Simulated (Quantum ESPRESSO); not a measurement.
Crystal: AgI (Iodargyrite).

```
I Ag
1.0
     4.59000    0.00000    0.00000
    -2.29500    3.97506    0.00000
     0.00000    0.00000    7.52000
I Ag
2 2
Direct
  0.33333 0.66667 0.50000
  0.66667 0.33333 0.00000
  0.33333 0.66667 0.13000
  0.66667 0.33333 0.63000
```

Base run:

* Program: Quantum ESPRESSO 7.5
* Functional: PBE
* Potentials or basis: PseudoDojo 0.4.1 SR PBE standard
* Cutoff: 1116 eV
* Density cutoff: 4463 eV
* k mesh: 4 × 4 × 2, shifted
* Occupations: fermi-dirac, width 0.05 eV
* Spin: no spin polarisation

Its results: pressure 1.9 GPa; largest force 0.072 eV/Å.

Problem. The run is repeated on the same cell with these changes: k mesh from 4 × 4 × 2, shifted to 2 × 2 × 2, shifted. What comes out?

Solution. Pressure 3.2 GPa; largest force 0.146 eV/Å.

Caveats: some runs use coarse meshes; the cell is more than 3 GPa from zero pressure, which shifts response properties (some runs).

Run times: of two timed runs behind this (inputs of 4 atoms), the shorter needed 13 min of wall time and the longer 26 min, on one thread of Intel Xeon at 2.5 GHz (Skylake/Cascade Lake). The hosts were shared, so the times are rough.
